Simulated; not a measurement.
KLuS2: settings compared

Input:

```yaml
crystal:
  lattice:
    - [3.97489, 0.0, 0.0]
    - [-1.987445, 3.442362, 0.0]
    - [-1.987445, 1.147454, 7.338127]
  atoms:
    - { symbol: Lu, position: [0.5, 0.5, 0.5] }
    - { symbol: K, position: [0.0, 0.0, 0.0] }
    - { symbol: S, position: [0.23369, 0.76631, 0.70107] }
    - { symbol: S, position: [0.76631, 0.23369, 0.29893] }
  symmetry: { tolerance: 0.0003 }
kpoints:
  mp_grid: { grid: [5, 5, 5], shift: [0, 0, 0] }
magnetization:
  spin_polarized: false
scf:
  occupations: { method: fermi_dirac, width: 0.013 }
hamiltonian:
  pseudopotentials: { kind: paw }
  xc: pbe
basis:
  ecutwfc: 420
output:
  forces: true
  stress: true
  eigenvalues: true
  write_density: true
  write_potential: true
  elf: true
  volumetric_format: npy
```

Run with:

```bash
dft run input.yaml --threads 1 --pin off --max-ram 2560MiB --backend cpu --events-out ev --progress --plain --runs-dir out
```

Origin of the cell: a database entry, scaled a little.

Output of this run (shortened):

```
Warning: crystal.lattice misses the space group found at crystal.symmetry.tolerance 3.0e-4 in a digit that the deck types, which is why this is a warning: making the lattice exact moves one o […]
Pseudopotentials: kind: paw
Pseudopotential: Lu, paw, valence charge 25, recommended cutoff 420 eV (normal), Lu.paw
Pseudopotential: K, paw, valence charge 9, recommended cutoff 420 eV (normal), K.paw
Pseudopotential: S, paw, valence charge 6, recommended cutoff 420 eV (normal), S.paw
Functional definition: PBE
  exchange = pbe_x(kappa = kappa, mu = beta*pi^2/3)
  correlation = pbe_c(beta = beta)
Crystal: 4 atoms, lattice volume = 100.408 Å³
Basis set: ecut = 420 eV, 1987 PW (Γ), exchange–correlation on 54×54×108 points (8 copies of the dense FFT grid, shifted against one another)
Bands: 28, of which v1, the nominal top of the filled ones, is band 23 counted from 1 (22 counted from 0)
Symmetry: 12 space group operations
[… 8 lines left out …]
Initial density: superposition of atomic densities (neutral atoms: chi_scale 0, normalization atom), corrected by the library's trained network
Functional: x = pbe(κ = 0.804, μ = 0.219515), c = pbe(β = 0.066725)
SCF iter   1: F=—  HF=-18081.761577 eV  Δρ=6.01e-4  dr2=3.94e-4
SCF iter   2: F=—  HF=-18081.759776 eV  Δρ=4.49e-4  dr2=1.36e-4  defer=19
SCF iter   3: F=—  HF=-18081.759552 eV  Δρ=2.38e-4  dr2=6.08e-5  defer=19
SCF iter   4: F=—  HF=-18081.759654 eV  Δρ=7.58e-5  dr2=4.06e-6  defer=19
SCF iter   5: F=—  HF=-18081.759652 eV  Δρ=4.10e-5  dr2=1.05e-6  defer=19
SCF iter   6: F=—  HF=-18081.759651 eV  Δρ=1.55e-5  dr2=1.20e-7  defer=19
SCF iter   7: F=-18081.759650 eV  HF=-18081.759650 eV  Δρ=2.79e-6  dr2=5.71e-9
SCF 1 converged in 7 iterations: F = -18081.759650 eV  dr2 = 5.71e-9
SCF converged after 7 iterations
Free energy (F): -18081.759650 eV
Harris-Foulkes:  -18081.759650 eV  (|F-HF|=3.63e-9)
Internal energy: -18081.759650 eV  (E = F + TS)
E sigma→0 (E₀):  -18081.759650 eV
Fermi energy:    8.028336 eV
--- Per-component energies (eV) ---
  E_band       = -201.349643
  E_kinetic    = 887.227400
  E_local      = -9589.696081  (includes V_loc(G=0)·N_el)
  E_nonlocal   = 645.004083
  E_hartree    = 4070.672143
  E_xc         = -549.832202
  E_vxc        = -600.975229  (∫ρ·V_xc dr)
  E_paw        = -9355.877001  (= ΣΔE_a)
  E_vpaw       = 315.748748  (= ΣTr[D̂ρ^β])
  E_aug_tail   = 0.000033  (compensation charges beyond the density's cutoff)
  E_ewald      = -4189.258026
  E_smearing   = -0.000000  (= −TS)
  Σ components = -18081.759650   (vs F -18081.759650, Δ=0.00e0)
--- Forces (eV/Å), atoms counted from 1 ---
  atom   1  Lu     0.000000     0.000000     0.000000
  atom   2  K     -0.000000     0.000000     0.000000
  atom   3  S      0.000000     0.000000    -0.148592
  atom   4  S      0.000000    -0.000000     0.148592
  max |Σ_I F_I| component: 5.55e-17 eV/Å
--- Stress (GPa, compression-positive) ---
       -0.206742       0.000000      -0.000000
       -0.000000      -0.206742       0.000000
       -0.000000       0.000000      -0.262547
  P = ⅓ Tr σ = -0.2253 GPa (-2.253 kbar)
```

The same input was run again with these changes:

1. `hamiltonian.xc` pbe → pbesol; `basis.xc_grid` default → 2; `scf.initial_density.chi_scale` default → 0.1
2. `basis.ecutrho_ratio` default → 8
3. `scf.eigensolver.kind` default → davidson; `scf.mixing.preconditioner` default → none
4. `kpoints.mp_grid.grid` [5, 5, 5] → [3, 3, 3]; `basis.xc_grid` default → 4; typed moments: none

| run | end | SCF iterations | P (GPa) | max force component (eV/Å) | moment (μB) | ΔE(σ→0) (meV/atom) |
| --- | --- | --- | --- | --- | --- | --- |
| base | converged | 7 | -0.23 | 0.149 | – | 0 |
| 1 | converged | 10 | -2.67 | 0.299 | – | – |
| 2 | converged | 7 | -0.23 | 0.149 | – | 0.00 |
| 3 | converged | 6 | -0.23 | 0.149 | – | 0.00 |
| 4 | converged | 7 | 0.02 | 0.176 | – | 20.11 |

Energies are compared only where functional, datasets, charge and starting cell are the same.

Not properties of the system: run 4 (too coarse or loose: `kpoints.mp_grid.grid` = [3, 3, 3]).

Caveats of the base run: no spin-orbit coupling, though heavy elements are present.

The base run took 4 s on 1 thread of Arm Neoverse V2 (shared host), peak memory 0.37 GiB, from the program's own first density.
